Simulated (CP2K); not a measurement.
CuO:

```
CELL_PARAMETERS angstrom
2.90048 0.00000 0.00000
-0.19482 5.54059 0.00000
-1.13822 -2.25626 5.04529
ATOMIC_POSITIONS crystal
Cu 0.32133 0.95658 0.29054
Cu 0.67867 0.04342 0.70946
Cu 0.32256 0.52186 0.68365
Cu 0.67744 0.47814 0.31635
O 0.41767 0.70732 0.00990
O 0.41393 0.79268 0.65850
O 0.22494 0.34817 0.07342
O 0.94346 0.15183 0.25818
```

Base run:

| Quantity | Value |
| --- | --- |
| Program | CP2K 2026.2 |
| Functional | PBEsol |
| Potentials or basis | POTENTIAL_UZH Cu GTH-PBE-q11, O GTH-PBE-q6; DZVP-MOLOPT-PBE-GTH basis |
| Density cutoff | 11565 eV |
| k mesh | 7 × 4 × 4 |
| Occupations | fermi-dirac, width 0.05 eV |
| Spin | no spin polarisation |

Its results: band gap on the k mesh none (metal or under the smearing width); pressure 53.8 GPa; largest force 17.307 eV/Å.

Task: The run is repeated on the same cell with these changes: functional from PBEsol to PBE. What comes out?

Result: Band gap on the k mesh none (metal or under the smearing width); pressure 61.5 GPa; largest force 17.724 eV/Å.

PBE binds less tightly than PBEsol, so the same cell stands under more pressure.

Caveats: the pressure on the cell as given is tens of GPa; the basis of atomic orbitals isn't converged, which shifts pressures, moduli and gaps; the run has no spin polarisation; semilocal functionals often make such compounds metallic where correlation or magnetic order opens a gap, which also shifts bond lengths; the potentials were made for another functional, which shifts forces and pressure (some runs); forces of over 1 eV/Å show positions far from the minimum, so gaps and moduli don't describe the material at rest (some runs).

Wall times with 8 atoms in the input: PBEsol single point, 2 min; PBE single point, 2.1 min. They ran on 2 MPI ranks of Arm Neoverse V2. Launch command: `OMP_NUM_THREADS=1 mpirun -n 2 cp2k.psmp -i cuo_scf.inp -o cuo_scf.out`. The times give a sense of scale, and aren't a controlled comparison. The hosts were shared with other jobs.
